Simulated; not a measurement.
# CsI: element swaps in one structure

One table from this session's results is given with a row withheld; the runs are named, their logs left out.

Method: DFT PBEsol, scalar-relativistic, plane waves, PAW.

1 further run of the same task is left out (set aside as unsound or not needed).

## The starting structure

Symmetry: Fm-3m, No. 225, cubic system. The conventional cell has a = 7.638 Å, b = 7.638 Å, c = 7.638 Å, α = 90.00°, β = 90.00°, γ = 90.00°. Around Cs (site symmetry m-3m) lie 6 I at 3.82 Å. I (site symmetry m-3m) has 6 Cs at 3.82 Å as nearest neighbours.

As a file:

```
Cs I
1.0
     0.00000    3.81880    3.81880
     3.81880    0.00000    3.81880
     3.81880    3.81880    0.00000
Cs I
1 1
Direct
  0.00000 0.00000 0.00000
  0.50000 0.50000 0.50000
```

It goes back to an entry of the Materials Project, which need not be the stable form.

It is the result of an earlier relaxation at this level (volume 55.69 Å³/atom; gap on the mesh: 3.91 eV).

Set-up of the first run:

Contents of input.yaml:

```yaml
crystal:
  lattice:
    - [0.0, 2.6403782985, 2.6403782985]
    - [2.6403782985, 0.0, 2.6403782985]
    - [2.6403782985, 2.6403782985, 0.0]
  atoms:
    - { symbol: Na, position: [0.0, 0.0, 0.0] }
    - { symbol: F, position: [0.5, 0.5, 0.5] }
basis:
  ecutwfc: 420
kpoints:
  mp_grid: { grid: [6, 6, 6] }
hamiltonian:
  xc: pbesol
scf:
  occupations: { method: gaussian, width: 0.1 }
output:
  forces: true
  stress: true
  eigenvalues: true
```

Steps of the session up to this table: Probe: one point at the start (NaF); Full relaxation (NaF); Second relaxation (NaF); Band edges over the zone (NaF); Quick check of gap, pressure and forces (KI); Full relaxation (KI); Band edges over the zone (KI).

One table of the session follows, with a row left open; its other results are not shown here.

It belongs to the step «The crystals compared». Lengths are those of the vectors of the cell that was run:

| swap | volume (Å³/atom) | a (Å) | b (Å) | c (Å) | ΔH_f (eV/atom) |
| --- | --- | --- | --- | --- | --- |
| none | 55.69 | 5.401 | 5.401 | 5.401 | -1.541 |
| Cs → Na | ? | ? | ? | ? | ? |
| Cs → K, I → F | 18.68 | 3.753 | 3.753 | 3.753 | -2.717 |
| Cs → Na, I → F | 12.40 | 3.273 | 3.273 | 3.273 | -2.705 |
| Cs → K | 42.98 | 4.954 | 4.954 | 4.954 | -1.470 |

Estimate the missing values for Cs → Na.

As computed: volume (Å³/atom): 32.72; a (Å): 4.523; b (Å): 4.523; c (Å): 4.523; ΔH_f (eV/atom): -1.262. In the column «volume (Å³/atom)» it lies between Cs → K, I → F (18.68) and Cs → K (42.98).

Lengths are those of the computed cell. Rows of earlier swaps come from the sessions before.

Run times: 13 timed runs behind this (inputs of 2 atoms) needed 0.43 to 11 s of wall time each (median 1.7 s), on 1 to 2 threads of Intel Xeon Platinum 8259CL (Skylake/Cascade Lake), where recorded. For example: PBEsol single point (2 runs), 0.43 to 0.74 s each on one thread; PBEsol cell relaxation (6 runs), 1 to 11 s each on 1 to 2 threads. Launch command of the longest: `dft run input.yaml --threads 2 --pin off --max-ram 5120MiB --backend cpu --events-out ev --progress --plain --runs-dir out`. This isn't a like-for-like benchmark. Some hosts were shared, and the program was a development build.
